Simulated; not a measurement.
YbNi2:

```
Yb Ni
1.0
     0.00000    3.54950    3.54950
     3.54950    0.00000    3.54950
     3.54950    3.54950    0.00000
Yb Ni
2 4
Direct
  0.75000 0.75000 0.75000
  0.50000 0.50000 0.50000
  0.12500 0.62500 0.12500
  0.12500 0.12500 0.62500
  0.62500 0.12500 0.12500
  0.12500 0.12500 0.12500
```

Program: an electronic-structure code. Alike in all runs: task single point; level PBE; potentials or basis built-in PAW; cell as given; cutoff (eV) 420; smearing fermi-dirac 0.05 eV. Hardware: 2 threads of Intel(R) Xeon(R) 6975P-C (Granite Rapids) (shared host).

Question: Order these runs on this cell by their wall time, lowest first.
A. spin off; k mesh 7 × 7 × 7
B. spin collinear, ferromagnetic start; k mesh 7 × 7 × 7
C. spin non-collinear, random start; k mesh 5 × 5 × 5

Answer: A (3.5 s), B (19 s), C (820 s).

Caveats: the starting moments weren't kept (some runs).
